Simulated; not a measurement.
Bulk crystal (Ti2C) after relaxation:

```cif
data_structure
_symmetry_space_group_name_H-M 'R-3m:H'
_symmetry_Int_Tables_number 166
_cell_length_a 3.0835
_cell_length_b 3.0835
_cell_length_c 14.4820
_cell_angle_alpha 90.000
_cell_angle_beta 90.000
_cell_angle_gamma 120.000
_cell_volume 119.25
loop_
_atom_site_label
_atom_site_type_symbol
_atom_site_symmetry_multiplicity
_atom_site_Wyckoff_symbol
_atom_site_fract_x
_atom_site_fract_y
_atom_site_fract_z
_atom_site_occupancy
Ti1 Ti 6 c 0.33333 0.66667 0.91198 1
C1 C 3 b 0.66667 0.33333 0.83333 1
```

Miller indices refer to the conventional cell of R-3m (No. 166), a = 3.084 Å, b = 3.084 Å, c = 14.482 Å, α = 90.00°, β = 90.00°, γ = 120.00°.

Computed with an electronic-structure code, DFT PBE, scalar-relativistic, plane waves, PAW. Cutoff 420 eV, Gaussian smearing of 0.10 eV, no spin polarisation. A dipole correction acts along the normal.

A relaxed slab with low-index faces, about a nanometre thick, has these properties:

```json
{
 "Surface energy (mean of both faces)": "3.21 J/m²",
 "Work function": "5.26 eV (top), 4.44 eV (bottom)",
 "Dipole of the slab along +c, per cell": "-0.07 e·Å"
}
```

Task: Which low-index plane was cut, and which atoms end it?

Result: The (012) plane, with C in the top plane and Ti in the bottom one as cut, before relaxation. The planes from bottom to top: Ti2, C, Ti2, C, Ti2, C, Ti2, C, Ti2, C.

Wall time of the runs, where recorded: PBE single point (2 runs, 3 to 15 atoms), 24 to 75 s each on 2 threads; PBE cell relaxation (3 atoms), 68 s on one thread; PBE relaxation (15 atoms), 5.3 min on 2 threads. They ran on various Arm Neoverse and Intel Xeon processors. The times give a sense of scale, and aren't a controlled comparison. The hosts were shared with other jobs. The program was a development build.
